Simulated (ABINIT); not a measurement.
Runs of ABINIT 10.8.3 (patched build) on TaRu. Symmetry: P4/mmm, No. 123, tetragonal system. The conventional cell has a = 3.053 Å, b = 3.053 Å, c = 3.389 Å, α = 90.00°, β = 90.00°, γ = 90.00°. Around Ta (site symmetry 4/mmm) lie 8 Ru at 2.74 Å and 4 Ta at 3.05 Å. Ru (site symmetry 4/mmm) has 8 Ta at 2.74 Å and 4 Ru at 3.05 Å as nearest neighbours. 

```tsv
task	level	spin	cell	k mesh	cutoff smearing ecutsm (Ha)	optimiser	force threshold (eV/Å)	dispersion computed by	gap on the mesh (eV)	pressure (GPa)	relaxed volume (Å³/atom)
relaxation of cell and atoms	PBE	off	relaxed	7 × 7 × 6	0.5	BFGS	0.02	-	none	0.0	(a)
band structure	PBEsol	off	as given	9 × 9 × 8	-	-	-	-	none	(b)	-
relaxation of cell and atoms	PBE+D3	off	relaxed	7 × 7 × 6	0.5	BFGS	0.02	simple-dftd3 1.7.0	none	0.0	15.50
band structure	PBEsol	SOC, no magnetisation	as given	9 × 9 × 8	-	-	-	-	none	-4.7	-
relaxation of cell and atoms	PBE+D3(BJ)	off	relaxed	7 × 7 × 6	0.5	BFGS	0.02	simple-dftd3 1.7.0	none	0.1	15.53
```

Alike in all rows: potentials or basis JTH PAW PBE v2.0; cutoff (eV) 517; smearing fermi-dirac 0.05 eV.

Fill in the values left out.

(a) 15.95; (b) -4.8.

Caveats: the PAW data sets were made with another functional, which shifts forces and pressure a little (some runs); pairwise dispersion overbinds metals, which lowers pressure and volume (some runs); spin-orbit coupling is left out, which moves the levels of the heavy elements (some runs).

A k mesh can miss the band edges, and rows without SOC leave out spin-orbit coupling on Ru, Ta.

A gap of «none» marks a metal or a gap under the smearing width.

Wall time of the runs with 2 atoms in the input: PBEsol band structure, 32 s; PBE+D3(BJ) cell relaxation, 2.2 min; PBE+D3 cell relaxation, 2.3 min; PBEsol band structure with spin-orbit coupling, 2.9 min; PBE cell relaxation, 2.9 min. They ran on one thread of AMD EPYC 9R45 (Zen 5) or Arm Neoverse V1. The times give a sense of scale, and aren't a controlled comparison. The hosts were shared, so the times are rough.
